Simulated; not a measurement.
Input deck for the program, then the block of the output on the nuclei.

The cell is a Materials Project structure (computed, not necessarily an observed phase), taken as it stands.

```yaml
crystal:
  lattice:
    - [9.3543294, 0.0, 0.0]
    - [0.0, 7.49404576, 0.0]
    - [0.0, 0.0, 5.32383188]
  atoms:
    - { symbol: Zn, position: [0.64749785, 0.67497501, 0.75765156] }
    - { symbol: Zn, position: [0.35250215, 0.32502499, 0.25765156] }
    - { symbol: Zn, position: [0.85250215, 0.17497501, 0.25765156] }
    - { symbol: Zn, position: [0.14749785, 0.82502499, 0.75765156] }
    - { symbol: H, position: [0.88817753, 0.45448888, 0.55127417] }
    - { symbol: H, position: [0.11182247, 0.54551112, 0.05127417] }
    - { symbol: H, position: [0.61182247, 0.95448888, 0.05127417] }
    - { symbol: H, position: [0.38817753, 0.04551112, 0.55127417] }
    - { symbol: H, position: [0.03786946, 0.35886607, 0.45771068] }
    - { symbol: H, position: [0.96213054, 0.64113393, 0.95771068] }
    - { symbol: H, position: [0.46213054, 0.85886607, 0.95771068] }
    - { symbol: H, position: [0.53786946, 0.14113393, 0.45771068] }
    - { symbol: H, position: [0.94036695, 0.26688804, 0.68396958] }
    - { symbol: H, position: [0.05963305, 0.73311196, 0.18396958] }
    - { symbol: H, position: [0.55963305, 0.76688804, 0.18396958] }
    - { symbol: H, position: [0.44036695, 0.23311196, 0.68396958] }
    - { symbol: C, position: [0.88091928, 0.85185908, 0.51699838] }
    - { symbol: C, position: [0.11908072, 0.14814092, 0.01699838] }
    - { symbol: C, position: [0.61908072, 0.35185908, 0.01699838] }
    - { symbol: C, position: [0.38091928, 0.64814092, 0.51699838] }
    - { symbol: "N", position: [0.93605125, 0.33447133, 0.51714308] }
    - { symbol: "N", position: [0.06394875, 0.66552867, 0.01714308] }
    - { symbol: "N", position: [0.56394875, 0.83447133, 0.01714308] }
    - { symbol: "N", position: [0.43605125, 0.16552867, 0.51714308] }
    - { symbol: O, position: [0.5153797, 0.61382423, 0.48688773] }
    - { symbol: O, position: [0.4846203, 0.38617577, 0.98688773] }
    - { symbol: O, position: [0.9846203, 0.11382423, 0.98688773] }
    - { symbol: O, position: [0.0153797, 0.88617577, 0.48688773] }
    - { symbol: O, position: [0.84279808, 0.71199198, 0.6409761] }
    - { symbol: O, position: [0.15720192, 0.28800802, 0.1409761] }
    - { symbol: O, position: [0.65720192, 0.21199198, 0.1409761] }
    - { symbol: O, position: [0.34279808, 0.78800802, 0.6409761] }
    - { symbol: O, position: [0.71385708, 0.45330295, 0.92098772] }
    - { symbol: O, position: [0.28614292, 0.54669705, 0.42098772] }
    - { symbol: O, position: [0.78614292, 0.95330295, 0.42098772] }
    - { symbol: O, position: [0.21385708, 0.04669705, 0.92098772] }
kpoints:
  mp_grid: { grid: [3, 3, 4] }
scf:
  occupations: { method: fermi_dirac, width: 0.02 }
hamiltonian:
  xc: pbe
  pseudopotentials: { kind: paw }
output:
  forces: true
  stress: true
  populations: true
  efg:
    quadrupole_moments_barn: { Zn: 0.122, H: 0.00285783, "N": 0.02044, O: -0.02558 }
    contact_densities: true
  write_density: true
  write_potential: true
  elf: true
  volumetric_format: npy
```

```sh
dft run input.yaml --threads 1 --pin off --max-ram 2560MiB --backend cpu --events-out ev --progress --plain --runs-dir out
```

Of the output, the block on the nuclei alone is shown; the set-up, the SCF iterations, energies, forces and stress are cut. One atom of each set with nearly equal values is shown.

```
--- PAW observables at the nuclei: V_zz in 10²¹ V/m², potentials from the cell's mean, atoms counted from 1 ---
  atom   1  Zn V_zz =    +3.825889   η = 0.8706   by run symmetry: allowed   C_q = +11.2862 MHz
            electrostatic potential = -3938.492320 V   contact ρ = 166591.196242 e/Å³
  atom   5  H  V_zz =    +3.324502   η = 0.0621   by run symmetry: allowed   C_q = +0.2297 MHz
            electrostatic potential = -36.243027 V   contact ρ = 3.108237 e/Å³
  atom   9  H  V_zz =    +3.414849   η = 0.0900   by run symmetry: allowed   C_q = +0.2360 MHz
            electrostatic potential = -36.228697 V   contact ρ = 3.133339 e/Å³
  atom  13  H  V_zz =    +3.245383   η = 0.0597   by run symmetry: allowed   C_q = +0.2243 MHz
            electrostatic potential = -36.234331 V   contact ρ = 3.099575 e/Å³
  atom  17  C  V_zz =    +2.367251   η = 0.1509   by run symmetry: allowed
            electrostatic potential = -406.517806 V   contact ρ = 867.205122 e/Å³
  atom  21  N  V_zz =    -4.031068   η = 0.0224   by run symmetry: allowed   C_q = -1.9923 MHz
            electrostatic potential = -508.564447 V   contact ρ = 1411.137615 e/Å³
  atom  25  O  V_zz =   +12.135694   η = 0.7516   by run symmetry: allowed   C_q = -7.5062 MHz
            electrostatic potential = -617.458580 V   contact ρ = 2156.422675 e/Å³
  atom  29  O  V_zz =   +11.824758   η = 0.5893   by run symmetry: allowed   C_q = -7.3139 MHz
            electrostatic potential = -617.403039 V   contact ρ = 2156.212442 e/Å³
  atom  33  O  V_zz =   +11.048978   η = 0.6582   by run symmetry: allowed   C_q = -6.8340 MHz
            electrostatic potential = -617.572320 V   contact ρ = 2156.640230 e/Å³
```

The run took 1.7 min of wall time (1.7 min of CPU time) and 0.82 GiB at its peak, on 1 thread of Arm Neoverse V2 (aarch64; 8 cores open to the job, memory cap 2.5 GiB, no GPU), a shared host with a load of 0.3 a core.

At this cell the principal stresses reach 5 GPa in size with PBE, which can matter for small gradients. The largest force is 0.4 eV/Å, so the atoms aren't at the calculated equilibrium and relaxing them would move these values. The lattice is static: at room temperature NH₃ may turn and average the couplings of its hydrogen.
